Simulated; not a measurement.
Runs of the program on GaAs. It takes space group F-43m (No. 216, cubic). Conventional cell: a = 5.654 Å, b = 5.654 Å, c = 5.654 Å, α = 90.00°, β = 90.00°, γ = 90.00°. As (site symmetry -43m) has 4 Ga at 2.45 Å as nearest neighbours. Ga (site symmetry -43m) has 4 As at 2.45 Å as nearest neighbours.

| task | level | potentials or basis | spin | cell | k mesh | cutoff (eV) | smearing | other functionals evaluated on the density | basis error allowed | gap on the mesh (eV) | pressure (GPa) | moment (μB) | relaxed volume (Å³/atom) |
| --- | --- | --- | --- | --- | --- | --- | --- | --- | --- | --- | --- | --- | --- |
| relaxation of cell and atoms | PBEsol | all-electron LAPW, relativistic spinors | non-collinear, ferromagnetic start, SOC | relaxed from: atoms moved at random, drawn with an rms of 0.02 Å | 6 × 6 × 6 | - | fermi-dirac 0.1 eV | - | 0.002 eV/atom | - | 0.0 | 0.00 | 22.67 |
| relaxation of cell and atoms | RPBE | all-electron LAPW, point nuclei | collinear, ferromagnetic start | relaxed | 8 × 8 × 8 | - | methfessel-paxton 0.1 eV | - | 0.002 eV/atom | 0.08 | 0.0 | 0.00 | 24.43 |
| single point | PBE | all-electron LAPW, scalar-relativistic | collinear, ferromagnetic start | volume scaled by 0.92 | 8 × 8 × 8 | 366 | fermi-dirac 0.1 eV | RPBE, BLYP, PBEsol | 0.0005 eV/atom | 1.16 | 10.9 | 0.00 | - |
| single point | PBE | all-electron LAPW, scalar-relativistic | off | as given | 5 × 5 × 5 | 291 | fermi-dirac 0.04 eV | - | 0.002 eV/atom | (b) | 3.3 | - | - |
| elastic constants | RPBE+D3(BJ)+ATM | all-electron LAPW, scalar-relativistic | off | as given | 6 × 6 × 6 | 341 | fermi-dirac 0.01 eV | - | 0.001 eV/atom | (a) | -5.5 | - | - |

Fill in the values left out.

(a) 0.65; (b) 0.52.

Caveats: the starting moments weren't kept (some runs); the cell is more than 3 GPa from zero pressure, which shifts response properties (some runs).

A k mesh can miss the band edges, and rows without SOC leave out spin-orbit coupling on As, Ga.

Cost: 5 timed runs behind this (inputs of 2 atoms) took 3.8 s to 18 min of wall time each (median 67 s), on one thread of Intel Xeon Platinum 8488C (Sapphire Rapids). Of these: PBE single point (2 runs), 3.8 to 37 s each; RPBE cell relaxation, 70 s; PBEsol cell relaxation with spin-orbit coupling, 18 min. Launch command: `dft run input.yaml --threads 1 --pin off --max-ram 2560MiB --backend cpu --events-out ev --progress --plain --runs-dir out`. The times give a sense of scale, and aren't a controlled comparison. The hosts were shared with other jobs. The program was a development build.
